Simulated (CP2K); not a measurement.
The system is MgO2.

```
CELL_PARAMETERS angstrom
4.82861 0.00000 0.00000
0.00000 4.82861 0.00000
0.00000 0.00000 4.82861
ATOMIC_POSITIONS crystal
Mg 0.00000 0.00000 0.00000
Mg 0.50000 0.00000 0.50000
Mg 0.50000 0.50000 0.00000
Mg 0.00000 0.50000 0.50000
O 0.58942 0.91058 0.08942
O 0.91058 0.08942 0.58942
O 0.08942 0.58942 0.91058
O 0.41058 0.41058 0.41058
O 0.58942 0.58942 0.58942
O 0.91058 0.41058 0.08942
O 0.08942 0.91058 0.41058
O 0.41058 0.08942 0.91058
```

The cell is a database's computed one.

```yaml
Program: CP2K 2026.2
Task: relaxation of cell and atoms
Functional: PBE
Potentials_or_basis: POTENTIAL_UZH Mg GTH-PBE-q10, O GTH-PBE-q6; TZVP-MOLOPT-PBE-GTH basis
Density_cutoff: 19048 eV
k_mesh: 6 × 6 × 6
Occupations: fermi-dirac, width 0.05 eV
Spin: no spin polarisation
```

At the start: pressure 8.7 GPa; volume 9.38 Å³/atom.

How do energy, volume and symmetry change on relaxing?

Over 8 steps the energy falls by 15.0 meV/atom and the volume is 9.97 Å³/atom (+6.3 %); space group Pa-3 (No. 205, to 0.05 Å).

The path:
| step | energy change (eV) | largest force (eV/Å) | volume (Å³) |
| --- | --- | --- | --- |
| 1 | 0.0000 | 0.1547 | 112.58 |
| 2 | -0.0469 | 0.0236 | 113.50 |
| 3 | -0.1624 | 0.3136 | 118.07 |
| 4 | -0.1736 | 0.2422 | 119.09 |
| 5 | -0.1798 | 0.0845 | 119.80 |
| 6 | -0.1803 | 0.0844 | 119.76 |
| 7 | -0.1803 | 0.0844 | 119.70 |
| 8 | -0.1803 | 0.0844 | 119.70 |

Final structure:
```yaml
crystal:
  lattice:
    - [4.92831, 0.00000, 0.00000]
    - [0.00000, 4.92831, 0.00000]
    - [0.00000, 0.00000, 4.92831]
  atoms:
    - { symbol: Mg, position: [0.00000, 0.00000, 0.00000] }
    - { symbol: Mg, position: [0.50000, 0.00000, 0.50000] }
    - { symbol: Mg, position: [0.50000, 0.50000, 0.00000] }
    - { symbol: Mg, position: [0.00000, 0.50000, 0.50000] }
    - { symbol: O, position: [0.58875, 0.91125, 0.08875] }
    - { symbol: O, position: [0.91125, 0.08875, 0.58875] }
    - { symbol: O, position: [0.08875, 0.58875, 0.91125] }
    - { symbol: O, position: [0.41125, 0.41125, 0.41125] }
    - { symbol: O, position: [0.58875, 0.58875, 0.58875] }
    - { symbol: O, position: [0.91125, 0.41125, 0.08875] }
    - { symbol: O, position: [0.08875, 0.91125, 0.41125] }
    - { symbol: O, position: [0.41125, 0.08875, 0.91125] }
```

Caveat: the forces don't sum to zero, a sign of grid noise; the basis of atomic orbitals isn't converged, which shifts pressures, moduli and gaps.

Run time: the PBE cell relaxation behind this (12 atoms in its input) needed 20 min (wall time) on one thread of Intel Xeon Platinum 8259CL (Skylake/Cascade Lake). Command: `OMP_NUM_THREADS=1 cp2k.psmp -i mgo2_vcrelax.inp -o mgo2_vcrelax.out`. The host was shared with other jobs, which can slow a run.
